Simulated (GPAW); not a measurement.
Write an ASE script for GPAW 26.7.0 that does the following.

* Task: equation of state
* Functional: vdW-DF
* Potentials or basis: GPAW PAW data sets (gpaw-data 1.2.1)
* Cutoff: 600 eV
* Basis: pw
* k mesh: 8 × 8 × 8
* Occupations: fermi-dirac, width 0.05 eV
* Spin: no spin polarisation
* Maxiter: 150
* Eos scales: [0.94, 0.96, 0.98, 1.0, 1.02, 1.04, 1.06]

The system is GaAs.

```
CELL_PARAMETERS angstrom
0.00000 2.82685 2.82685
2.82685 0.00000 2.82685
2.82685 2.82685 0.00000
ATOMIC_POSITIONS crystal
As 0.75000 0.75000 0.75000
Ga 0.00000 0.00000 0.00000
```

These files were run (other wordings do the same):

run.py

```python
from ase import Atoms
from ase.eos import EquationOfState
from ase.io import Trajectory
from ase.units import GPa
from gpaw import GPAW, PW

atoms = Atoms(['As', 'Ga'],
              cell=[[0.0, 2.82685, 2.82685],
                    [2.82685, 0.0, 2.82685],
                    [2.82685, 2.82685, 0.0]],
              scaled_positions=[[0.75, 0.75, 0.75],
                                [0.0, 0.0, 0.0]],
              pbc=True)

traj = Trajectory('eos.traj', 'w')
volumes, energies = [], []
for x in [0.94, 0.96, 0.98, 1.0, 1.02, 1.04, 1.06]:
    a = atoms.copy()
    a.set_cell(atoms.cell * x**(1 / 3), scale_atoms=True)
    calc = GPAW(mode=PW(600),
                xc={'name': 'vdW-DF', 'backend': 'libvdwxc'},
                kpts={'size': (8, 8, 8), 'gamma': True},
                occupations={'name': 'fermi-dirac', 'width': 0.05},
                nbands=11,
                convergence={'density': 1e-05, 'energy': 1e-05},
                maxiter=150,
                txt=f'eos-{x:.2f}.txt')
    a.calc = calc
    energies.append(a.get_potential_energy(force_consistent=True))
    volumes.append(a.get_volume())
    calc.write(f'eos-{x:.2f}.gpw')
    traj.write(a)
    print(f'{x:.2f} {volumes[-1]:10.4f} A^3 {energies[-1]:14.6f} eV', flush=True)

v0, e0, B = EquationOfState(volumes, energies, eos='birchmurnaghan').fit()
print(f'V0 = {v0:.4f} A^3, E0 = {e0:.6f} eV, B0 = {B / GPa:.2f} GPa')
```

Potentials or basis: GPAW PAW data sets (gpaw-data 1.2.1), pw.

Launch:

```bash
$ OMP_NUM_THREADS=1 python run.py
```

Results of the run:

```yaml
Equilibrium_volume: "25.32 Å³/atom (rough: see the caveat)"
Bulk_modulus: 50 GPa (rough)
```

Caveat: the minimum lies near or beyond the end of the volumes run; the PAW data sets were made with another functional, which shifts forces and pressure a little.

It took 27 s on 1 thread of AMD EPYC 9R45 96-Core Processor (Zen 5) (shared host), peak memory 0.27 GiB.
